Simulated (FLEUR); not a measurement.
Runs of FLEUR MaX-R8.1 (later development tree) on MnBr2. Symmetry: P-3m1, No. 164, trigonal system. Conventional cell: a = 3.820 Å, b = 3.820 Å, c = 6.190 Å, α = 90.00°, β = 90.00°, γ = 120.00°. Around Br (site symmetry 3m) lie 3 Mn at 2.69 Å. Mn (site symmetry -3m) is surrounded by 6 Br at 2.69 Å. 

```csv
task,level,spin,gmax,muffin-tin radii,max iterations,mixing factor,mixer,kmax,gap on the mesh (eV),moment (μB)
band structure,LDA,"collinear, ferromagnetic start",12.9 1/bohr,"Br 2.36, Mn 2.36 bohr",60,0.05,Anderson,4.15 1/bohr,(a),5.00
band structure,PBEsol,"collinear, ferromagnetic start",12.9 1/bohr,"Br 2.36, Mn 2.36 bohr",60,0.05,Anderson,4.15 1/bohr,1.36,5.00
band structure,r2SCAN,"collinear, ferromagnetic start",12.9 1/bohr,"Br 2.36, Mn 2.36 bohr",80,0.05,Anderson,4.15 1/bohr,2.48,5.00
single point,PBEsol,"collinear, ferromagnetic start",13.3 1/bohr,"Br 2.29, Mn 2.29 bohr",60,0.05,Anderson,4.28 1/bohr,1.36,5.00
```

Alike in all rows: potentials or basis all-electron, FLAPW; cell as given; k mesh 8 × 8 × 5; smearing fermi-dirac 0.05 eV.

Problem. Estimate the missing entries.

Solution. (a) 1.12.

Caveats: the meta-GGA is that of a development version, with a GGA for the radial functions and cores and without core tails (some runs); an odd mesh through Γ misses points on the zone boundary, where band edges often lie (some runs).

A k mesh can miss the band edges, and the runs leave out spin-orbit coupling on Br.

Not every run made on this cell is shown here.

Wall times with 3 atoms in the input: PBEsol band structure, 86 s; LDA band structure, 1.7 min; r2SCAN band structure, 2.3 min; PBEsol single point, 2.3 min. They ran on 4 MPI ranks of Arm Neoverse V2 or Intel Xeon Platinum 8488C (Sapphire Rapids). Launch command of the longest: `inpgen -f crystal.txt -profile fastHighL; mpirun -n 4 fleur_MPI -pe_per_kpt 1`. This isn't a like-for-like benchmark. The hosts were shared with other jobs, which can slow a run.
